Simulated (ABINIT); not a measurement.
# TiS2 (P-3m1) in ABINIT: a series of runs

One crystal, TiS2, is run at these levels: PBEsol, LDA-PZ, PBE; tasks: band structure.

Program: ABINIT 10.8.3 (patched build). These are calculated values, not measurements. Logs are shortened: lines on timing, memory, paths and dates and some standing lists are left out, and cuts for length are marked. The log counts tension as positive stress, the text compression.

**1. The crystal as given**

Symmetry: P-3m1, No. 164, trigonal system. Conventional cell: a = 3.412 Å, b = 3.412 Å, c = 5.695 Å, α = 90.00°, β = 90.00°, γ = 120.00°. Around Ti (site symmetry -3m) lie 6 S at 2.43 Å. S (site symmetry 3m) is surrounded by 3 Ti at 2.43 Å.

**2. Band structure, PBEsol**

Contents of run.abi:

```
# Datasets: ground state, then fixed potential
ndtset 2

# Pseudopotentials
pp_dirpath "./"
pseudos "Ti.GGA_PBE-JTH.xml, S.GGA_PBE-JTH.xml"

# Structure
acell 6.4477455372 6.4477455372 10.7619902797
rprim
     1.0000000000     0.0000000000     0.0000000000
    -0.5000000000     0.8660254038     0.0000000000
     0.0000000000     0.0000000000     1.0000000000
ntypat 2
znucl 22 16
natom 3
typat 1 2 2
xred
     0.0000000000     0.0000000000     0.0000000000
     0.6666666667     0.3333333333     0.7500000000
     0.3333333333     0.6666666667     0.2500000000

# Plane-wave basis
ecut 20.0
pawecutdg 40.0

# Exchange and correlation
ixc -116133

# Bands and occupations
occopt 3
tsmear 0.05 eV

# SCF cycle
nstep 100

# Output
iomode 3
prtwf 0
prteig 0
prtebands 0
prtden1 1
prtvha1 1
prtvclmb1 1
prtpot1 1

# Dataset 1
kptopt1 1
ngkpt1 9 9 5
nshiftk1 1
shiftk1 0.0 0.0 0.0
nband1 16
tolvrs1 1.0e-9

# Dataset 2: bands along G-M-K-G-A-L-H-A
iscf2 -2
getden2 1
nband2 20
nbdbuf2 2
tolwfr2 1.0e-12
kptopt2 -7
ndivsm2 8
prteig2 1
kptbounds2
     0.0000000000     0.0000000000     0.0000000000
     0.5000000000     0.0000000000     0.0000000000
     0.3333333333     0.3333333333     0.0000000000
     0.0000000000     0.0000000000     0.0000000000
     0.0000000000     0.0000000000     0.5000000000
     0.5000000000     0.0000000000     0.5000000000
     0.3333333333     0.3333333333     0.5000000000
     0.0000000000     0.0000000000     0.5000000000
```

Potentials or basis: JTH PAW PBE v2.0.

The run is started by

```bash
> abinit run.abi > log 2>&1
```

run.abo:

```text
.Version 10.8.3 of ABINIT
 DATASET    1 : space group P-3 m 1 (#164); Bravais hP (primitive hexag.)
================================================================================
 Values of the parameters that define the memory need for DATASET  1.
     intxc =       0    ionmov =       0      iscf =      17    lmnmax =      18
     lnmax =       6     mgfft =      45  mpssoang =       3    mqgrid =    3064
     natom =       3  nloc_mem =       2    nspden =       1   nspinor =       1
    nsppol =       1      nsym =      12    n1xccc =       1    ntypat =       2
    occopt =       3   xclevel =       2
       mpw =        1683          nfft =       32805          nkpt =          50
 PAW method is used; the additional fine FFT grid is defined by:
   mgfftf=        64    nfftf =    102400
================================================================================
================================================================================

 DATASET    2 : space group P-3 m 1 (#164); Bravais hP (primitive hexag.)
================================================================================
 Values of the parameters that define the memory need for DATASET  2.
     intxc =       0    ionmov =       0      iscf =      -2    lmnmax =      18
     lnmax =       6     mgfft =      45  mpssoang =       3    mqgrid =    3064
     natom =       3  nloc_mem =       2    nspden =       1   nspinor =       1
    nsppol =       1      nsym =      12    n1xccc =       1    ntypat =       2
    occopt =       3   xclevel =       2
       mpw =        1684          nfft =       32805          nkpt =          93
 PAW method is used; the additional fine FFT grid is defined by:
   mgfftf=        64    nfftf =    102400
================================================================================
================================================================================

--------------------------------------------------------------------------------
------------- Echo of variables that govern the present computation ------------
--------------------------------------------------------------------------------
 -outvars: echo values of preprocessed input variables --------
            acell      6.4477455372E+00  6.4477455372E+00  1.0761990280E+01 Bohr
              amu      4.78800000E+01  3.20660000E+01
             ecut      2.00000000E+01 Hartree
           getden1          0
           getden2          1
             iscf1         17
             iscf2         -2
                       outvar_i_n : Printing only first  50 k-points.
              ixc     -116133
           jdtset        1    2
                       outvar_i_n : Printing only first  50 k-points.
           kptopt1          1
           kptopt2         -7
         kptrlatt        9    0    0      0    9    0      0    0    5
          kptrlen1     5.38099514E+01
          kptrlen2     3.00000000E+01
            natom           3
            nband1         16
            nband2         20
           nbdbuf1          0
           nbdbuf2          2
           ndtset           2
           ndivsm1          0
           ndivsm2          8
            ngfft          27      27      45
          ngfftdg          40      40      64
             nkpt1         50
             nkpt2         93
            nstep         100
             nsym          12
           ntypat           2
           occopt           3
        pawecutdg      4.00000000E+01 Hartree
         pawxcdev           0
        prtebands           0
           prteig1          0
           prteig2          1
           prtpot1          1
           prtpot2          0
         prtvclmb1          1
         prtvclmb2          0
           prtvha1          1
           prtvha2          0
            prtwf           0
            rprim      1.0000000000E+00  0.0000000000E+00  0.0000000000E+00
[... 276 lines left out ...]
 Non-SCF case, kpt    1 (  0.00000  0.00000  0.00000), residuals and eigenvalues=
  8.91E-13  5.53E-13  8.90E-13  5.28E-13  1.93E-13  5.40E-13  6.22E-13  2.77E-13
  2.29E-13  1.92E-13  3.27E-13  2.69E-13  7.94E-13  1.46E-13  5.89E-13  3.12E-13
  2.46E-13  3.17E-13  1.91E-11  2.66E-09
 -1.9015E+00 -1.0317E+00 -1.0301E+00 -1.0301E+00 -2.9869E-01 -2.3575E-01
  8.8925E-03  1.0546E-01  1.0546E-01  2.0663E-01  2.1037E-01  2.1037E-01
  2.2446E-01  2.2446E-01  2.3914E-01  3.3413E-01  3.3413E-01  4.2422E-01
  4.5165E-01  5.5514E-01
 Non-SCF case, kpt    2 (  0.03333  0.00000  0.00000), residuals and eigenvalues=
  2.33E-13  7.21E-13  6.61E-13  8.19E-13  1.76E-13  6.30E-13  6.07E-13  4.30E-13
  6.49E-13  2.56E-13  3.16E-13  7.89E-13  2.23E-13  6.30E-13  9.46E-13  2.11E-13
[... 719 lines left out ...]
  7.33E-13  6.45E-13  9.42E-13  1.42E-13  1.82E-13  3.47E-13  7.23E-13  4.64E-13
  6.10E-13  8.49E-13  6.55E-08  1.74E-05
 -1.9015E+00 -1.0317E+00 -1.0302E+00 -1.0301E+00 -2.8420E-01 -2.5774E-01
  6.6240E-02  1.0132E-01  1.0728E-01  1.2146E-01  1.9853E-01  2.0067E-01
  2.2635E-01  2.2641E-01  2.6254E-01  3.4328E-01  3.4488E-01  4.4545E-01
  5.0604E-01  5.5394E-01
 Non-SCF case, kpt   93 (  0.00000  0.00000  0.50000), residuals and eigenvalues=
  6.87E-13  1.28E-13  1.81E-13  8.52E-13  3.62E-13  4.35E-13  6.00E-13  6.46E-13
  9.46E-14  2.36E-13  2.44E-13  7.57E-14  1.66E-13  3.62E-13  6.98E-13  6.89E-14
  2.77E-13  8.59E-13  7.75E-08  1.02E-06
 -1.9015E+00 -1.0317E+00 -1.0301E+00 -1.0301E+00 -2.8464E-01 -2.5794E-01
  6.5823E-02  1.0713E-01  1.0713E-01  1.1576E-01  2.0375E-01  2.0375E-01
  2.2376E-01  2.2376E-01  2.6126E-01  3.4546E-01  3.4546E-01  4.4274E-01
  5.0444E-01  5.5517E-01

--- !ResultsGS
iteration_state: {dtset: 2, }
comment   : Summary of ground state results
lattice_vectors:
- [  6.4477455,   0.0000000,   0.0000000, ]
- [ -3.2238728,   5.5839114,   0.0000000, ]
- [  0.0000000,   0.0000000,  10.7619903, ]
lattice_lengths: [   6.44775,    6.44775,   10.76199, ]
lattice_angles: [ 90.000,  90.000, 120.000, ] # degrees, (23, 13, 12)
lattice_volume:   3.8747082E+02
convergence: {deltae:  0.000E+00, res2:  0.000E+00, residm:  9.997E-13, diffor:  0.000E+00, }
etotal    :  -7.93484806E+01
entropy   :   0.00000000E+00
fermie    :   2.06723691E-01
cartesian_stress_tensor: null
pressure_GPa: null
xred      :
- [  0.0000E+00,   0.0000E+00,   0.0000E+00, Ti]
- [  6.6667E-01,   3.3333E-01,   7.5000E-01,  S]
- [  3.3333E-01,   6.6667E-01,   2.5000E-01,  S]
cartesian_forces: null
force_length_stats: {min: null, max: null, mean: null, }
...

 Integrated electronic density in atomic spheres:
 ------------------------------------------------
 Atom  Sphere_radius  Integrated_density
    1        2.30803         10.14266982
    2        1.90380          3.55382472
    3        1.90380          3.55382472

================================================================================

 ----iterations are completed or convergence reached----

 Mean square residual over all n,k,spin=   55.137E-14; max=  99.972E-14
 reduced coordinates (array xred) for    3 atoms
       0.000000000000      0.000000000000      0.000000000000
       0.666666666667      0.333333333333      0.750000000000
       0.333333333333      0.666666666667      0.250000000000

 cartesian coordinates (angstrom) at end:
    1      0.00000000000000     0.00000000000000     0.00000000000000
    2      1.70599999883651     0.98495955858346     4.27124999708497
    3     -0.00000000000000     1.96991911716692     1.42374999902832
 length scales=  6.447745537200  6.447745537200 10.761990279700 bohr
              =  3.411999997673  3.411999997673  5.694999996113 angstroms
 Eigenvalues (hartree) for nkpt=  93  k points:
 kpt#   1, nband= 20, wtk=  1.00000, kpt=  0.0000  0.0000  0.0000 (reduced coord)
  -1.90148   -1.03171   -1.03010   -1.03010   -0.29869   -0.23575    0.00889    0.10546
   0.10546    0.20663    0.21037    0.21037    0.22446    0.22446    0.23914    0.33413
   0.33413    0.42422    0.45165    0.55514
 kpt#   2, nband= 20, wtk=  1.00000, kpt=  0.0333  0.0000  0.0000 (reduced coord)
  -1.90148   -1.03170   -1.03015   -1.03011   -0.29820   -0.23565    0.00950    0.10446
   0.10564    0.20402    0.20631    0.20675    0.22728    0.22833    0.24011    0.33268
   0.33389    0.42758    0.45391    0.55581
 kpt#   3, nband= 20, wtk=  1.00000, kpt=  0.0667  0.0000  0.0000 (reduced coord)
  -1.90146   -1.03166   -1.03031   -1.03015   -0.29673   -0.23534    0.01132    0.10164
   0.10617    0.19131    0.19892    0.20680    0.22965    0.23512    0.24318    0.32926
   0.33326    0.43659    0.46040    0.55119
 kpt#   4, nband= 20, wtk=  1.00000, kpt=  0.1000  0.0000  0.0000 (reduced coord)
  -1.90144   -1.03161   -1.03057   -1.03021   -0.29432   -0.23484    0.01431    0.09742
   0.10701    0.17592    0.19108    0.20602    0.22977    0.24188    0.24737    0.32571
   0.33250    0.44889    0.47035    0.54619
 kpt#   5, nband= 20, wtk=  1.00000, kpt=  0.1333  0.0000  0.0000 (reduced coord)
[... 341 lines left out ...]
   0.10827    0.13766    0.17422    0.18554    0.23307    0.23753    0.27047    0.33006
   0.34024    0.46348    0.51762    0.54511
 kpt#  91, nband= 20, wtk=  1.00000, kpt=  0.0370  0.0370  0.5000 (reduced coord)
  -1.90146   -1.03167   -1.03030   -1.03015   -0.28289   -0.25716    0.06747    0.09274
   0.10770    0.12971    0.18741    0.19385    0.23031    0.23169    0.26596    0.33757
   0.34313    0.45287    0.51067    0.55093
 kpt#  92, nband= 20, wtk=  1.00000, kpt=  0.0185  0.0185  0.5000 (reduced coord)
  -1.90148   -1.03170   -1.03015   -1.03011   -0.28420   -0.25774    0.06624    0.10132
   0.10728    0.12146    0.19853    0.20067    0.22635    0.22641    0.26254    0.34328
   0.34488    0.44545    0.50604    0.55394
 kpt#  93, nband= 20, wtk=  1.00000, kpt=  0.0000  0.0000  0.5000 (reduced coord)
  -1.90148   -1.03171   -1.03010   -1.03010   -0.28464   -0.25794    0.06582    0.10713
   0.10713    0.11576    0.20375    0.20375    0.22376    0.22376    0.26126    0.34546
   0.34546    0.44274    0.50444    0.55517

== END DATASET(S) ==============================================================
================================================================================

 -outvars: echo values of variables after computation  --------
            acell      6.4477455372E+00  6.4477455372E+00  1.0761990280E+01 Bohr
           etotal1    -7.9348480646E+01
            fcart1    -2.7840689510E-28 -1.6073829583E-28 -0.0000000000E+00
                      -1.1136275804E-28 -1.6073829583E-28  4.8508694838E-03
                       3.8976965315E-28  3.2147659166E-28 -4.8508694838E-03
            rprim      1.0000000000E+00  0.0000000000E+00  0.0000000000E+00
                      -5.0000000000E-01  8.6602540380E-01  0.0000000000E+00
                       0.0000000000E+00  0.0000000000E+00  1.0000000000E+00
           strten1     1.3370794173E-04  1.3370794154E-04  8.2051590793E-05
                       0.0000000000E+00  0.0000000000E+00  0.0000000000E+00
           xangst      0.0000000000E+00  0.0000000000E+00  0.0000000000E+00
                       1.7059999988E+00  9.8495955858E-01  4.2712499971E+00
                      -3.7647053503E-16  1.9699191172E+00  1.4237499990E+00
             xred      0.0000000000E+00  0.0000000000E+00  0.0000000000E+00
                       6.6666666667E-01  3.3333333333E-01  7.5000000000E-01
                       3.3333333333E-01  6.6666666667E-01  2.5000000000E-01
 Calculation completed.
```

Run time: 2.5 min. Hardware: 1 thread of Arm Neoverse V1, shared host; peak memory 0.15 GiB.

Results:

- Free energy: -2159.1822 eV
- Pressure: -3.4 GPa
- Largest force: 0.249 eV/Å
- Band gap on the k mesh: none (metal or under the smearing width)
- Valence electrons inside the program's atomic spheres: Ti 10.14; S 3.55

Forces in eV/Å, atoms in the order of the input:
```
Ti   0.000  0.000  0.000
S    0.000  0.000  0.249
S    0.000  0.000 -0.249
```

Stress tensor (GPa, compression positive):
```
-3.93  0.00  0.00
 0.00 -3.93  0.00
 0.00  0.00 -2.41
```

Levels at the corners of the path, in eV from the Fermi level:
```csv
point,band 9,band 10,band 11,band 12,band 13,band 14,band 15,band 16
Γ,-2.76,0.00,0.10,0.10,0.48,0.48,0.88,3.47
M,-2.92,-2.66,-2.61,-1.58,0.19,1.53,1.93,3.68
K,-4.12,-2.64,-2.64,-2.34,1.14,1.79,1.79,2.97
Γ,-2.76,0.00,0.10,0.10,0.48,0.48,0.88,3.47
A,-2.71,-2.48,-0.08,-0.08,0.46,0.46,1.48,3.78
L,-2.80,-2.80,-1.24,-1.23,-0.08,1.52,1.89,3.37
H,-3.84,-3.05,-2.18,-2.18,1.16,1.46,1.46,3.67
A,-2.71,-2.48,-0.08,-0.08,0.46,0.46,1.48,3.78
```

Caveat: the PAW data sets were made with another functional, which shifts forces and pressure a little.

**3. Band structure, LDA-PZ**

Changes to run.abi since step 2:

```diff
@@ -5,10 +5,10 @@
 pp_dirpath "./"
-pseudos "Ti.GGA_PBE-JTH.xml, S.GGA_PBE-JTH.xml"
+pseudos "Ti.LDA_PW-JTH.xml, S.LDA_PW-JTH.xml"
 
 # Structure
-acell 6.4477455372 6.4477455372 10.7619902797
+acell 3*1.0
 rprim
-     1.0000000000     0.0000000000     0.0000000000
-    -0.5000000000     0.8660254038     0.0000000000
-     0.0000000000     0.0000000000     1.0000000000
+     6.4477455372     0.0000000000     0.0000000000
+    -3.2238727686     5.5839114323     0.0000000000
+     0.0000000000     0.0000000000    10.7619902797
 ntypat 2
@@ -27,3 +27,3 @@
 # Exchange and correlation
-ixc -116133
+ixc 2
 
@@ -31,3 +31,3 @@
 occopt 3
-tsmear 0.05 eV
+tsmear 0.00183747
 
@@ -41,2 +41,3 @@
 prtebands 0
+enunit 1
 prtden1 1
@@ -61,4 +62,5 @@
 kptopt2 -7
-ndivsm2 8
+ndivsm2 5
 prteig2 1
+prtvol2 -3
 kptbounds2
```

Potentials or basis: JTH PAW LDA v2.0.

The run is started by

```bash
> abinit run.abi > log 2>&1
```

Run time: 2 min. Hardware: 1 thread of Arm Neoverse V1, shared host; peak memory 0.12 GiB.

The run converged. Its results:

```yaml
Free_energy: -2166.2677 eV
Pressure: -6.1 GPa
Largest_force: 0.400 eV/Å
Band_gap_on_the_k_mesh: none (metal or under the smearing width)
Valence_electrons_inside_the_program's_atomic_spheres: Ti 10.16; S 3.56
```

Forces in eV/Å, atoms in the order of the input:
```
Ti   0.000  0.000  0.000
S    0.000  0.000  0.400
S    0.000  0.000 -0.400
```

Stress tensor (GPa, compression positive):
```
-6.58  0.00  0.00
 0.00 -6.58  0.00
 0.00  0.00 -5.20
```

Levels at the corners of the path, in eV from the Fermi level:
| point | band 8 | band 9 | band 10 | band 11 | band 12 | band 13 | band 14 | band 15 | band 16 | band 17 |
| --- | --- | --- | --- | --- | --- | --- | --- | --- | --- | --- |
| Γ | -2.74 | -2.74 | 0.02 | 0.12 | 0.12 | 0.46 | 0.46 | 0.85 | 3.47 | 3.47 |
| M | -3.69 | -2.90 | -2.64 | -2.59 | -1.55 | 0.18 | 1.49 | 1.89 | 3.67 | 3.86 |
| K | -4.09 | -4.09 | -2.61 | -2.61 | -2.30 | 1.11 | 1.76 | 1.76 | 2.97 | 2.97 |
| Γ | -2.74 | -2.74 | 0.02 | 0.12 | 0.12 | 0.46 | 0.46 | 0.85 | 3.47 | 3.47 |
| A | -2.69 | -2.69 | -2.48 | -0.06 | -0.06 | 0.44 | 0.44 | 1.46 | 3.78 | 3.78 |
| L | -4.48 | -2.79 | -2.78 | -1.21 | -1.20 | -0.10 | 1.49 | 1.86 | 3.37 | 4.27 |
| H | -4.39 | -3.81 | -3.03 | -2.16 | -2.16 | 1.13 | 1.43 | 1.43 | 3.67 | 3.67 |
| A | -2.69 | -2.69 | -2.48 | -0.06 | -0.06 | 0.44 | 0.44 | 1.46 | 3.78 | 3.78 |

**4. Band structure, PBE**

Changes to run.abi since step 3:

```diff
@@ -1,9 +1,6 @@
-# Datasets: ground state, then fixed potential
 ndtset 2
 
-# Pseudopotentials
 pp_dirpath "./"
-pseudos "Ti.LDA_PW-JTH.xml, S.LDA_PW-JTH.xml"
+pseudos "Ti.GGA_PBE-JTH.xml, S.GGA_PBE-JTH.xml"
 
-# Structure
 acell 3*1.0
@@ -22,3 +19,2 @@
 
-# Plane-wave basis
 ecut 20.0
@@ -26,13 +22,9 @@
 
-# Exchange and correlation
-ixc 2
+ixc 11
 
-# Bands and occupations
 occopt 3
-tsmear 0.00183747
+tsmear 0.05 eV
 
-# SCF cycle
 nstep 100
 
-# Output
 iomode 3
@@ -41,3 +33,2 @@
 prtebands 0
-enunit 1
 prtden1 1
@@ -47,3 +38,2 @@
 
-# Dataset 1
 kptopt1 1
@@ -55,3 +45,2 @@
 
-# Dataset 2: bands along G-M-K-G-A-L-H-A
 iscf2 -2
@@ -64,3 +53,2 @@
 prteig2 1
-prtvol2 -3
 kptbounds2
```

Potentials or basis: JTH PAW PBE v2.0.

The run is started by

```bash
> abinit run.abi > log 2>&1
```

Run time: 1.9 min. Hardware: 1 thread of Arm Neoverse V1, shared host; peak memory 0.15 GiB.

The run converged. Its results:

* Free energy: -2161.6590 eV
* Pressure: 0.4 GPa
* Largest force: 0.126 eV/Å
* Band gap on the k mesh: none (metal or under the smearing width)
* Valence electrons inside the program's atomic spheres: Ti 10.13; S 3.58

Forces in eV/Å, atoms in the order of the input:
```
Ti   0.000  0.000  0.000
S    0.000  0.000  0.126
S    0.000  0.000 -0.126
```

Stress tensor (GPa, compression positive):
```
0.12 0.00 0.00
0.00 0.12 0.00
0.00 0.00 1.05
```

Levels at the corners of the path, in eV from the Fermi level:
| point | band 8 | band 9 | band 10 | band 11 | band 12 | band 13 | band 14 | band 15 | band 16 | band 17 |
| --- | --- | --- | --- | --- | --- | --- | --- | --- | --- | --- |
| Γ | -2.77 | -2.77 | -0.03 | 0.07 | 0.07 | 0.49 | 0.49 | 0.90 | 3.43 | 3.43 |
| M | -3.70 | -2.90 | -2.64 | -2.63 | -1.58 | 0.21 | 1.52 | 1.92 | 3.67 | 3.81 |
| K | -4.09 | -4.09 | -2.64 | -2.64 | -2.33 | 1.15 | 1.78 | 1.78 | 2.95 | 2.95 |
| Γ | -2.77 | -2.77 | -0.03 | 0.07 | 0.07 | 0.49 | 0.49 | 0.90 | 3.43 | 3.43 |
| A | -2.73 | -2.73 | -2.44 | -0.11 | -0.11 | 0.47 | 0.47 | 1.49 | 3.73 | 3.73 |
| L | -4.47 | -2.81 | -2.80 | -1.26 | -1.25 | -0.05 | 1.51 | 1.89 | 3.34 | 4.23 |
| H | -4.38 | -3.82 | -3.02 | -2.20 | -2.20 | 1.17 | 1.46 | 1.46 | 3.63 | 3.63 |
| A | -2.73 | -2.73 | -2.44 | -0.11 | -0.11 | 0.47 | 0.47 | 1.49 | 3.73 | 3.73 |

**5. The runs side by side**

```tsv
level	potentials or basis	gap on the mesh (eV)	pressure (GPa)	largest force (eV/Å)
PBEsol	JTH PAW PBE v2.0	none	-3.4	0.25
LDA-PZ	JTH PAW LDA v2.0	none	-6.1	0.40
PBE	JTH PAW PBE v2.0	none	0.4	0.13
```

Alike in all rows: task band structure; no spin polarisation; cell as given; k mesh 9 × 9 × 5; cutoff (eV) 544; smearing fermi-dirac 0.05 eV.

Caveats: the PAW data sets were made with another functional, which shifts forces and pressure a little (some runs).

Absolute energies hang on the potentials; compare differences alone.
